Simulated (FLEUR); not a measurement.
Runs of FLEUR MaX-R8.1 (later development tree) on CrB2. The structure is hexagonal, space group P6/mmm (No. 191). The conventional cell has a = 2.970 Å, b = 2.970 Å, c = 3.070 Å, α = 90.00°, β = 90.00°, γ = 120.00°. Around Cr (site symmetry 6/mmm) lie 12 B at 2.30 Å. B (site symmetry -6m2) is surrounded by 3 B at 1.71 Å. 

```csv
U,gap on the mesh (eV),moment (μB)
Cr d U = 8 eV,none,(a)
Cr d U = 3 eV,none,2.31
Cr d U = 5 eV,none,2.66
Cr d U = 4 eV,none,(b)
Cr d U = 6 eV,none,2.76
Cr d U = 2 eV,none,(c)
Cr d U = 1 eV,none,1.91
Cr d U = 0.0 eV,none,1.07
```

Alike in all rows: task single point; level PBEsol+U; potentials or basis all-electron, FLAPW; spin collinear, ferromagnetic start; cell as given; k mesh 8 × 8 × 7; smearing fermi-dirac 0.05 eV; kmax 4.83 1/bohr.

Q: Fill in the values left out.

A: (a) 3.02; (b) 2.47; (c) 2.08.

Caveats: a cell with one magnetic atom can't hold antiferromagnetic order, which such compounds often take; the U is typed as a test and isn't derived for this compound.

A gap of «none» marks a metal or a gap under the smearing width.

Cost: 8 timed runs behind this (PBEsol+U single point; inputs of 3 atoms) took 99 s to 2.5 min of wall time each (median 1.8 min), on one thread of Arm Neoverse V1 or Arm Neoverse V2. Launch command: `inpgen -f crystal.txt -profile fastHighL; fleur_MPI`. The hosts were shared with other jobs.
